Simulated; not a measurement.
# In (P6_3/mmc): a series of runs, part 3 of 3

Earlier steps stand in the parts before.

## 6. Band structure, LDA, spin-orbit coupling, no magnetisation

input.yaml reads:

```yaml
crystal:
  lattice:
    - [3.335484782, 0.0, 0.0]
    - [-1.667742391, 2.8886145552, 0.0]
    - [0.0, 0.0, 5.50914292]
  atoms:
    - { symbol: In, position: [0.6666666667, 0.3333333333, 0.75] }
    - { symbol: In, position: [0.3333333333, 0.6666666667, 0.25] }
hamiltonian:
  xc: lda
  pseudopotentials: { kind: paw_fr }
magnetization:
  noncollinear: true
  spin_orbit: true
kpoints:
  mp_grid: { grid: [7, 7, 4] }
  band_path:
    path:
      - [[0.0, 0.0, 0.0], [0.5, 0.0, 0.0], [0.3333333333, 0.3333333333, 0.0], [0.0, 0.0, 0.0], [0.0, 0.0, 0.5], [0.5, 0.0, 0.5], [0.3333333333, 0.3333333333, 0.5], [0.0, 0.0, 0.5]]
      - [[0.5, 0.0, 0.5], [0.5, 0.0, 0.0]]
      - [[0.3333333333, 0.3333333333, 0.0], [0.3333333333, 0.3333333333, 0.5]]
    npoints: 14
scf:
  occupations: { method: fermi_dirac, width: 0.05 }
  n_extra_bands: 6
output:
  forces: true
  stress: true
  eigenvalues: true
  fatbands: false
```

Potentials or basis: built-in PAW.

Started as:

```console
dft run input.yaml --threads 2 --pin off --max-ram 5632MiB --backend cpu --events-out ev --progress --plain --runs-dir out
```

It took 24 s on 2 threads of Intel Xeon at 2.50GHz (Skylake/Cascade Lake), shared host; peak memory 0.49 GiB.

It converged, with:

```
Free energy            : -10917.9428 eV
Pressure               : -3.3 GPa
Band gap on the k mesh : none (metal or under the smearing width)
```

Stress tensor (GPa, compression positive):
```
-3.03  0.00  0.00
 0.00 -3.03  0.00
 0.00  0.00 -3.85
```

Levels at the corners of the path, in eV from the Fermi level:
| point | band 23 | band 24 | band 25 | band 26 | band 27 | band 28 | band 29 | band 30 |
| --- | --- | --- | --- | --- | --- | --- | --- | --- |
| Γ | -4.54 | -4.54 | -3.36 | -3.36 | 7.96 | 7.96 | 8.50 | 8.50 |
| M | -4.15 | -4.15 | -0.04 | -0.04 | 0.22 | 0.22 | 0.91 | 0.91 |
| K | -3.39 | -3.39 | -1.77 | -1.77 | 1.64 | 1.64 | 1.89 | 1.89 |
| Γ | -4.54 | -4.54 | -3.36 | -3.36 | 7.96 | 7.96 | 8.50 | 8.50 |
| A | -8.15 | -8.15 | 2.84 | 2.84 | 2.84 | 2.84 | 8.92 | 8.92 |
| L | -3.66 | -3.66 | -2.64 | -2.64 | -2.64 | -2.64 | 5.42 | 5.42 |
| H | -2.56 | -2.56 | -1.43 | -1.43 | -1.25 | -1.25 | -0.49 | -0.49 |
| A | -8.15 | -8.15 | 2.84 | 2.84 | 2.84 | 2.84 | 8.92 | 8.92 |
| L | -3.66 | -3.66 | -2.64 | -2.64 | -2.64 | -2.64 | 5.42 | 5.42 |
| M | -4.15 | -4.15 | -0.04 | -0.04 | 0.22 | 0.22 | 0.91 | 0.91 |
| K | -3.39 | -3.39 | -1.77 | -1.77 | 1.64 | 1.64 | 1.89 | 1.89 |
| H | -2.56 | -2.56 | -1.43 | -1.43 | -1.25 | -1.25 | -0.49 | -0.49 |

Caveat: the PAW data sets come from PBE, with cores solved anew for the run's functional, which leaves a small shift of forces and pressure.

## 7. Band structure, PBEsol

input.yaml, as its differences from that of step 6:

```diff
@@ -9,9 +9,6 @@
 hamiltonian:
-  xc: lda
-  pseudopotentials: { kind: paw_fr }
-magnetization:
-  noncollinear: true
-  spin_orbit: true
+  xc: pbesol
+  pseudopotentials: { kind: paw }
 kpoints:
-  mp_grid: { grid: [7, 7, 4] }
+  mp_grid: { grid: [9, 9, 5] }
   band_path:
```

Started as:

```console
dft run input.yaml --threads 2 --pin off --max-ram 5632MiB --backend cpu --events-out ev --progress --plain --runs-dir out
```

It took 4.8 s on 2 threads of Intel Xeon at 2.50GHz (Skylake/Cascade Lake), shared host; peak memory 0.35 GiB.

The run converged. Its results:

* Free energy: -11050.7755 eV
* Pressure: -1.4 GPa
* Band gap on the k mesh: none (metal or under the smearing width)

Stress tensor (GPa, compression positive):
```
-1.29  0.00  0.00
 0.00 -1.29  0.00
 0.00  0.00 -1.56
```

Levels at the corners of the path, in eV from the Fermi level:
```
point  band 11  band 12  band 13  band 14  band 15  band 16
    Γ    -9.51    -4.50    -3.41     8.32     8.32    10.13
    M    -4.87    -4.16     0.03     0.27     0.86     2.86
    K    -3.37    -3.37    -1.82     1.82     1.82     2.20
    Γ    -9.51    -4.50    -3.41     8.32     8.32    10.13
    A    -8.16    -8.16     2.85     2.85     9.32     9.32
    L    -3.61    -3.61    -2.68    -2.68     5.55     5.55
    H    -2.48    -2.48    -1.37    -1.37    -0.44    -0.44
    A    -8.16    -8.16     2.85     2.85     9.32     9.32
    L    -3.61    -3.61    -2.68    -2.68     5.55     5.55
    M    -4.87    -4.16     0.03     0.27     0.86     2.86
    K    -3.37    -3.37    -1.82     1.82     1.82     2.20
    H    -2.48    -2.48    -1.37    -1.37    -0.44    -0.44
```

Caveat: spin-orbit coupling is left out, which moves the levels of the heavy elements; the PAW data sets come from PBE, with cores solved anew for the run's functional, which leaves a small shift of forces and pressure.

## 8. The runs side by side

| task | level | spin | k mesh | atoms under strain | points for each segment of the path | gap on the mesh (eV) | pressure (GPa) |
| --- | --- | --- | --- | --- | --- | --- | --- |
| elastic constants | LDA | off | 7 × 7 × 4 | clamped | - | none | -3.2 |
| phonons | PBE | off | 7 × 7 × 4 | - | - | none | - |
| elastic constants | PBE | off | 7 × 7 × 4 | relaxed | - | none | 1.2 |
| phonons | PBEsol | off | 7 × 7 × 4 | - | - | none | - |
| band structure | LDA | SOC, no magnetisation | 7 × 7 × 4 | - | 14 | none | -3.3 |
| band structure | PBEsol | off | 9 × 9 × 5 | - | 14 | none | -1.4 |

Alike in all rows: potentials or basis built-in PAW; cell as given; cutoff (eV) 420; smearing fermi-dirac 0.05 eV.

Every run on the cell as given and a fine mesh finds a metal. The pressure there spans -3.3 GPa (LDA) to 1.2 GPa (PBE); a positive pressure means that this level wants a larger cell, a negative one a smaller.

Caveats: the PAW data sets come from PBE, with cores solved anew for the run's functional, which leaves a small shift of forces and pressure (some runs); the elastic tensor has a negative eigenvalue, so either the cell is unstable as it stands or the mesh is too thin (some runs); the cell is more than 3 GPa from zero pressure, which shifts response properties (some runs); spin-orbit coupling is left out, which moves the levels of the heavy elements (some runs).

Total energies depend on the potentials used, so only differences within one code and one set of settings carry meaning.
